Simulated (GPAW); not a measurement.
# AlGaAs2 (R3m) in GPAW: a series of runs

Aim: see how the results for AlGaAs2 move with the level of theory and the settings. Levels: r2SCAN, TB-mBJ, LDA. Tasks: band structure, single point, dielectric tensor.

All numbers are computed with GPAW 26.7.0; they aren't measurements. Logs are shortened: lines on timing, memory, paths and dates and some standing lists are left out, and cuts for length are marked. The log counts tension as positive stress, the text compression.

## (1) The structure

Symmetry: R3m, No. 160, trigonal system. The conventional cell has a = 4.011 Å, b = 4.011 Å, c = 19.638 Å, α = 90.00°, β = 90.00°, γ = 120.00°. As (site symmetry 3m) has 3 Al at 2.45 Å and 1 Ga at 2.46 Å as nearest neighbours. As (site symmetry 3m) has 1 Al at 2.46 Å and 3 Ga at 2.46 Å as nearest neighbours. Ga (site symmetry 3m) has 4 As at 2.46 Å as nearest neighbours. Al (site symmetry 3m) is surrounded by 4 As at 2.45 to 2.46 Å.

The cell comes from a database or a generator and needn't be the stable form of this composition.

## (2) Band structure, r2SCAN

Contents of run.py:

```python
from ase import Atoms
from ase.dft.bandgap import bandgap
from ase.io import write
from ase.units import GPa
from gpaw import GPAW, PW

atoms = Atoms(['As', 'As', 'Ga', 'Al'],
              cell=[[2.0056614335, 1.1579691685, 6.5458783057],
                    [-2.0056614335, 1.1579691685, 6.5458783057],
                    [0.0, -2.3159383371, 6.5458783057]],
              scaled_positions=[[0.37473107, 0.37473107, 0.37473107],
                                [0.87515576, 0.87515576, 0.87515576],
                                [0.49987105, 0.49987105, 0.49987105],
                                [0.00024112, 0.00024112, 0.00024112]],
              pbc=True)

calc = GPAW(mode=PW(600),
            xc='MGGA_X_R2SCAN+MGGA_C_R2SCAN',
            kpts={'size': (5, 5, 5), 'gamma': True},
            occupations={'name': 'fermi-dirac', 'width': 0.05},
            nbands=18,
            convergence={'density': 1e-05, 'energy': 1e-05},
            maxiter=150,
            txt='gpaw.txt')
atoms.calc = calc
energy = atoms.get_potential_energy()
forces = atoms.get_forces()
stress = atoms.get_stress()
calc.write('gs.gpw')
write('result.traj', atoms)
print(f'Energy: {energy:.6f} eV')
print('Forces (eV/A):')
print(forces.round(4))
print('Stress (GPa):', (stress / GPa).round(3))
print('Fermi level:', round(calc.get_fermi_level(), 4), 'eV')
print(f'Gap: {bandgap(calc)[0]:.4f} eV, direct: {bandgap(calc, direct=True)[0]:.4f} eV')

path = atoms.cell.bandpath('GLB1,BZGX,QFP1Z,LP', npoints=100, eps=1e-4)
bs_calc = calc.fixed_density(kpts=path, symmetry='off', nbands=34,
                             convergence={'bands': 'CBM+6.0', 'eigenstates': 1e-6}, txt='bands.txt')
bs = bs_calc.band_structure()
bs.write('bs.json')
print(f'Gap on the path: {bandgap(bs_calc)[0]:.4f} eV')
```

Potentials or basis: GPAW PAW data sets (gpaw-data 1.2.1), pw.

Command:

```sh
$ OMP_NUM_THREADS=1 python run.py
```

gpaw.txt:

```text
__  _  _
 | _ |_)|_||  |
 |__||  | ||/\| - 26.7.0

Input parameters:
  mode=PW(ecut=600.0),
  convergence={'density': 1e-05, 'energy': 1e-05},
  kpts=MonkhorstPack(size=(5, 5, 5), gamma=True),
  maxiter=150,
  nbands=18,
  occupations=Occupations(name='fermi-dirac', width=0.05),
  xc=XC(name='MGGA_X_R2SCAN+MGGA_C_R2SCAN')

Diagonalizing LCAO Hamiltonian
Converting LCAO to pw mode

       As

       Ga

       As

       Al

Atoms  # Å, Bohr magnetons
|   | symbol |         x |         y |         z |    initial magnetic moments |
|---|--------|-----------|-----------|-----------|-----------------------------|
| 0 |     As |  0.000000 | -0.000000 |  7.358832 | ( 0.0000,  0.0000,  0.0000) |
| 1 |     As | -0.000000 | -0.000000 | 17.185989 | ( 0.0000,  0.0000,  0.0000) |
| 2 |     Ga | -0.000000 | -0.000000 |  9.816285 | ( 0.0000,  0.0000,  0.0000) |
| 3 |     Al |  0.000000 | -0.000000 |  0.004735 | ( 0.0000,  0.0000,  0.0000) |

Unit cell  # Å
| periodic |         x |         y |        z |  lengths |    angles |
|----------|-----------|-----------|----------|----------|-----------|
|      yes |  2.005661 |  1.157969 | 6.545878 | 6.943493 | 33.578817 |
|      yes | -2.005661 |  1.157969 | 6.545878 | 6.943493 | 33.578817 |
|      yes |  0.000000 | -2.315938 | 6.545878 | 6.943493 | 33.578817 |

Number of symmetries: 6
Symmetry operations  # r_c * U_cc + t_c -> r_c
|   | kind |            matrix            |
|---|------|------------------------------|
| 0 |  E   |  1, 0, 0,  0, 1, 0,  0, 0, 1 |
| 1 |  σ   |  1, 0, 0,  0, 0, 1,  0, 1, 0 |
| 2 |  σ   |  0, 1, 0,  1, 0, 0,  0, 0, 1 |
| 3 |  C3  |  0, 1, 0,  0, 0, 1,  1, 0, 0 |
| 4 |  C3  |  0, 0, 1,  1, 0, 0,  0, 1, 0 |
| 5 |  σ   |  0, 0, 1,  0, 1, 0,  1, 0, 0 |

BZ-sampling:
  Number of BZ points: 125
  Number of IBZ points: 19

  Monkhorst-Pack size: [5, 5, 5]
  Monkhorst-Pack shift: [0, 0, 0]

K-points  # in reciprocal-cell coordinates
|     |                                coordinates |     weight |
|-----|--------------------------------------------|------------|
|   0 | (  0.00000000,   0.00000000,   0.00000000) | 0.00800000 |
|   1 | (  0.20000000,   0.00000000,  -0.20000000) | 0.04800000 |
|   2 | (  0.20000000,   0.00000000,   0.00000000) | 0.04800000 |
|   3 | (  0.20000000,   0.20000000,  -0.20000000) | 0.04800000 |
|   4 | (  0.20000000,   0.20000000,   0.00000000) | 0.04800000 |
|   5 | (  0.20000000,   0.20000000,   0.20000000) | 0.01600000 |
|   6 | (  0.40000000,  -0.20000000,  -0.20000000) | 0.04800000 |
|   7 | (  0.40000000,   0.00000000,  -0.40000000) | 0.04800000 |
|   8 | (  0.40000000,   0.00000000,  -0.20000000) | 0.09600000 |
|   9 | (  0.40000000,   0.00000000,   0.00000000) | 0.04800000 |
| ... |                                            |            |
|  18 | (  0.40000000,   0.40000000,   0.40000000) | 0.01600000 |

Plane wave coefficients: 3064
Cutoff: 600.0 eV

Spin-components: 1 (collinear spins)
Bands:           18
Projectors:      20
Spin-degeneracy: 2
Datatype:        complex128

Parallelization:
  kpt:    1
  domain: 1
  band:   1

Density:
  Valence electrons: 16.0
  Components: 1
  Grid points: [40 40 40]
  Charge: 0.0  # |e|

Potential:
  Grid points: [40 40 40]

species:
  As:
    name:    Arsenic
    Z:       33.0
    valence: 5
    core:    28
    charge:  0.0  # [|e|]
    compensation charges:
      type: gauss
      rc: 0.33  # [Å]
      lmax: 2
    cutoffs:
      filter: 1.87  # [Å]
      core: 2.96  # [Å]
    projectors
    | kind |    occ | energy [eV] | rcut [Å] |
    |------|--------|-------------|----------|
    |   4s |  2.000 |     -14.487 |    1.058 |
    |   4p |  3.000 |      -5.196 |    1.058 |
    |    s |        |      12.725 |    1.058 |
    |    p |        |      22.016 |    1.058 |
    |    d |        |       0.000 |    1.058 |

    Using partial waves for As as LCAO basis

  Ga:
    name:    Gallium
    Z:       31.0
    valence: 3
    core:    28
    charge:  0.0  # [|e|]
    compensation charges:
      type: gauss
      rc: 0.37  # [Å]
      lmax: 2
    cutoffs:
      filter: 2.06  # [Å]
      core: 4.17  # [Å]
    projectors
    | kind |    occ | energy [eV] | rcut [Å] |
    |------|--------|-------------|----------|
    |   4s |  2.000 |      -8.945 |    1.164 |
    |   4p |  1.000 |      -2.580 |    1.164 |
    |    s |        |      18.266 |    1.164 |
    |    p |        |      24.631 |    1.164 |
    |    d |        |       0.000 |    1.164 |

    Using partial waves for Ga as LCAO basis

  Al:
    name:    Aluminium
    Z:       13.0
    valence: 3
    core:    10
    charge:  0.0  # [|e|]
    compensation charges:
      type: gauss
      rc: 0.34  # [Å]
      lmax: 2
    cutoffs:
      filter: 1.91  # [Å]
      core: 2.36  # [Å]
    projectors
    | kind |    occ | energy [eV] | rcut [Å] |
    |------|--------|-------------|----------|
    |   3s |  2.000 |      -7.753 |    1.085 |
    |   3p |  1.000 |      -2.712 |    1.085 |
    |    s |        |      19.459 |    1.085 |
    |    p |        |      24.499 |    1.085 |
    |    d |        |       0.000 |    1.085 |

    Using partial waves for Al as LCAO basis

Reference energy: -182494.041994  # eV

eigensolver:
  PPCG
  Converge bands: occupied
  niter=2

density mixing:
  MSR1-Mixer
  Pratt-step length: 0.05
  Maximum mixing coefficient: 0.75
  Old densities: 10
  SVD Regularization: 0.005
  Good broyden scale: 1.0
  Trust region scale: 1.0
  Backstep threshold: 4.0
  History deletion threshold: 6.0
  Fourier metric: weight=20.0, sigma=0.015

occupation numbers:
  Fermi-Dirac:
    width: 0.0500  # eV

poisson solver:
  ecut: 4800.0  # eV

xc functional:
  name: MGGA_X_R2SCAN+MGGA_C_R2SCAN with 2 nearest neighbor stencil

convergence criteria:
- Maximum integral of absolute [dens]ity change: 1e-05 electrons / valence electron
- Maximum [total energy] change in last 3 cyles: 1e-05 eV / valence electron
- Maximum integral of absolute [eigenst]ate change: 4e-08 eV^2 / valence electron
maximum number of iterations: 150

SCF iterations
|iter     | |      energy | eigst |  dens |
|---------|-|-------------|-------|-------|
|iter:   1| |  -47.184383 | -0.44 |       |
|iter:   2| |  -45.323848 | -1.68 | -0.85 |
|iter:   3| |  -45.307411 | -1.90 | -0.86 |
|iter:   4| |  -45.275211 | -2.28 | -1.32 |
|iter:   5| |  -45.276670 | -3.39 | -1.73 |
|iter:   6| |  -45.276532 | -4.11 | -2.17 |
|iter:   7| |  -45.276714 | -4.90 | -2.61 |
|iter:   8| |  -45.276715 | -5.98 | -3.15 |
|iter:   9| |  -45.276718c| -6.95 | -3.66 |
|iter:  10| |  -45.276718c| -8.43c| -4.51 |
|iter:  11| |  -45.276718c| -8.12c| -4.95 |
|iter:  12| |  -45.276718c| -9.06c| -5.61c|

Converged in 12 steps
Energy contributions relative to reference atoms: (reference = -182494.041994)

Energy contributions:
  Kinetic:          36.803575
  Coulomb:         -31.592829
  Zero:             -0.209092
  External:          0.000000
  Xc:              -50.278372
  Entropy:          -0.000000
  Spinorbit:         0.000000
  ----------------------------
  Free energy:     -45.276718
  Extrapolated:    -45.276718

dipole moment: (-0.000000, 0.000000, -3.632506)  # |e|*Ang

Fermi level: 5.024
Eigenvalues  # (at kpt = [0.000, 0.000, 0.000])
| band index |      eig [eV] | occ [0-2] |
|------------|---------------|-----------|
|          0 |        -8.402 |     2.000 |
|          1 |        -6.795 |     2.000 |
|          2 |        -1.906 |     2.000 |
|          3 |         3.276 |     2.000 |
|          4 |         3.276 |     2.000 |
|          5 |         4.293 |     2.000 |
[... 8 lines left out ...]
|         14 |         9.359 |     0.000 |
|         15 |        12.674 |     0.000 |
|        ... |               |           |
|         17 |        14.271 |     0.000 |

Gap: 1.374 eV
Transition (v -> c):
  (s=0, k=0, n=7, [0.00, 0.00, 0.00]) -> (s=0, k=0, n=8, [0.00, 0.00, 0.00])
No difference between direct/indirect transitions

Forces  # eV/Ang
|       x |        y |        z |
|---------|----------|----------|
| 0.00000 |  0.00000 | -0.02991 |  # As   0
| 0.00000 | -0.00000 |  0.02653 |  # As   1
| 0.00000 |  0.00000 | -0.01567 |  # Ga   2
| 0.00000 | -0.00000 |  0.01913 |  # Al   3

Stress tensor  # eV/Ang^3
|         x |         y |         z |
|-----------|-----------|-----------|
| -0.003235 | -0.000000 | -0.000000 |
| -0.000000 | -0.003235 | -0.000000 |
| -0.000000 | -0.000000 | -0.001661 |

# Writing to gs.gpw (mode='')
```

It took 13 min on 1 thread of Arm Neoverse V1, shared host; peak memory 0.62 GiB.

Results:

* Free energy: -45.2767 eV
* Pressure: 0.4 GPa
* Largest force: 0.030 eV/Å
* Band gap on the k mesh: 1.37 eV, direct
* Band gap along the path: 1.37 eV, direct

Forces in eV/Å, atoms in the order of the input:
```
As   0.000  0.000 -0.030
As   0.000  0.000  0.027
Ga   0.000  0.000 -0.016
Al   0.000  0.000  0.019
```

Stress tensor (GPa, compression positive):
```
0.52 0.00 0.00
0.00 0.52 0.00
0.00 0.00 0.27
```

Levels at the corners of the path, in eV from the valence-band top:
| point | band 5 | band 6 | band 7 | band 8 | band 9 | band 10 | band 11 | band 12 |
| --- | --- | --- | --- | --- | --- | --- | --- | --- |
| Γ | -1.03 | -0.02 | 0.00 | 0.00 | 1.37 | 2.49 | 4.38 | 4.38 |
| L | -3.11 | -2.93 | -1.92 | -1.83 | 2.67 | 2.84 | 5.31 | 5.49 |
| B1 | -3.59 | -3.52 | -1.97 | -1.94 | 2.77 | 3.30 | 5.90 | 6.21 |
| B | -3.59 | -3.52 | -1.97 | -1.94 | 2.77 | 3.30 | 5.90 | 6.21 |
| Z | -0.74 | -0.74 | -0.46 | -0.46 | 2.06 | 2.87 | 5.08 | 5.08 |
| Γ | -1.03 | -0.02 | 0.00 | 0.00 | 1.37 | 2.49 | 4.38 | 4.38 |
| X | -3.81 | -3.38 | -2.15 | -1.86 | 2.64 | 4.18 | 4.77 | 6.30 |
| Q | -3.81 | -3.38 | -2.15 | -1.86 | 2.64 | 4.18 | 4.77 | 6.30 |
| F | -2.49 | -2.48 | -1.01 | -1.01 | 1.67 | 1.83 | 2.61 | 5.05 |
| P1 | -2.57 | -2.40 | -1.67 | -1.15 | 1.91 | 2.34 | 2.97 | 4.89 |
| Z | -0.74 | -0.74 | -0.46 | -0.46 | 2.06 | 2.87 | 5.08 | 5.08 |
| L | -3.11 | -2.93 | -1.92 | -1.83 | 2.67 | 2.84 | 5.31 | 5.49 |
| P | -2.57 | -2.40 | -1.67 | -1.15 | 1.91 | 2.34 | 2.97 | 4.89 |

Caveat: the PAW data sets were made with another functional, which shifts forces and pressure a little; the program warned that so skewed a cell can give wrong results. r2SCAN opens gaps a little over a GGA but as a rule still falls short of measured ones.

## (3) Single point, TB-mBJ

Contents of run.py:

```python
from ase import Atoms
from ase.dft.bandgap import bandgap
from ase.io import write
from gpaw import GPAW, PW

atoms = Atoms(['As', 'As', 'Ga', 'Al'],
              cell=[[2.0056614335, 1.1579691685, 6.5458783057],
                    [-2.0056614335, 1.1579691685, 6.5458783057],
                    [0.0, -2.3159383371, 6.5458783057]],
              scaled_positions=[[0.37473107, 0.37473107, 0.37473107],
                                [0.87515576, 0.87515576, 0.87515576],
                                [0.49987105, 0.49987105, 0.49987105],
                                [0.00024112, 0.00024112, 0.00024112]],
              pbc=True)

calc = GPAW(mode=PW(600),
            xc='TB09',
            kpts={'size': (6, 6, 6), 'gamma': True},
            occupations={'name': 'fermi-dirac', 'width': 0.05},
            nbands=18,
            convergence={'density': 1e-05, 'energy': 1e-05},
            eigensolver='cg',
            maxiter=150,
            txt='gpaw.txt')
atoms.calc = calc
energy = atoms.get_potential_energy()
calc.write('gs.gpw')
write('result.traj', atoms)
print('Fermi level:', round(calc.get_fermi_level(), 4), 'eV')
print(f'Gap: {bandgap(calc)[0]:.4f} eV, direct: {bandgap(calc, direct=True)[0]:.4f} eV')
```

Potentials or basis: GPAW PAW data sets for LDA (gpaw-data 1.2.1), pw.

Command:

```sh
$ OMP_NUM_THREADS=1 python run.py
```

It took 3.2 min on 1 thread of Arm Neoverse V1, shared host; peak memory 0.4 GiB.

It converged, with:

| Property | Result |
| --- | --- |
| Band gap on the k mesh | 1.83 eV, direct |

Levels at points of the mesh, in eV from the valence-band top:
| k point | band 5 | band 6 | band 7 | band 8 | band 9 | band 10 | band 11 | band 12 |
| --- | --- | --- | --- | --- | --- | --- | --- | --- |
| (0.00, 0.00, 0.00) | -0.97 | -0.03 | 0.00 | 0.00 | 1.83 | 2.89 | 4.51 | 4.51 |
| (0.50, 0.00, 0.00) | -2.81 | -2.64 | -1.77 | -1.63 | 2.95 | 3.10 | 5.43 | 5.59 |
| (0.50, 0.50, 0.00) | -2.27 | -2.26 | -0.92 | -0.92 | 2.03 | 2.19 | 2.85 | 5.12 |
| (0.50, 0.50, 0.50) | -0.74 | -0.74 | -0.36 | -0.36 | 2.43 | 3.20 | 5.18 | 5.18 |

Caveat: a model potential gives levels but no total energy; the PAW data sets were made with another functional, which shifts forces and pressure a little.

(Part 1 of 2 ends here.)
